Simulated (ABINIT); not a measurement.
HgS:

```xyz
2
Lattice="0.0000 2.7908 2.7908 2.7908 0.0000 2.7908 2.7908 2.7908 0.0000" Properties=species:S:1:pos:R:3 pbc="T T T"
Hg    0.0000    0.0000    0.0000
S     2.7908    2.7908    2.7908
```

Measurements of this composition are mostly on another form, of space group No. 152.

Base run:

| Property | Result |
| --- | --- |
| Program | ABINIT 10.8.3 (patched build) |
| Functional | PW91 |
| Potentials or basis | JTH PAW PBE v2.0 |
| Cutoff | 544 eV |
| k mesh | 8 × 8 × 8 |
| Occupations | fermi-dirac, width 0.05 eV |
| Spin | spin-orbit coupling, no magnetisation |

Its results: band gap on the k mesh none (metal or under the smearing width); pressure -1.1 GPa.

Problem. After a change of settings the same cell gave: band gap on the k mesh none (metal or under the smearing width); pressure 0.7 GPa. Which change was it?
A. functional from PW91 to revPBE
B. functional from PW91 to PBEsol; spin from spin-orbit coupling, no magnetisation to no spin polarisation
C. functional from PW91 to rPW86PBE; spin from spin-orbit coupling, no magnetisation to no spin polarisation
D. functional from PW91 to rPW86PBE

Solution. A.

revPBE binds less tightly than PW91, so the same cell stands under more pressure.

Caveats: the PAW data sets were made with another functional, which shifts forces and pressure a little.

Runs at the PBE level aren't shown here.

Timing: 8 timed runs behind this (inputs of 2 atoms) needed 68 s to 8.1 min of wall time each (median 3.7 min), on one thread of Arm Neoverse V2. For example: rPW86PBE band structure, 75 s; PW91 band structure with spin-orbit coupling, 8.1 min. Launch command: `abinit run.abi > log 2>&1`. The times give a sense of scale, and aren't a controlled comparison. The hosts were shared with other jobs, which can slow a run.
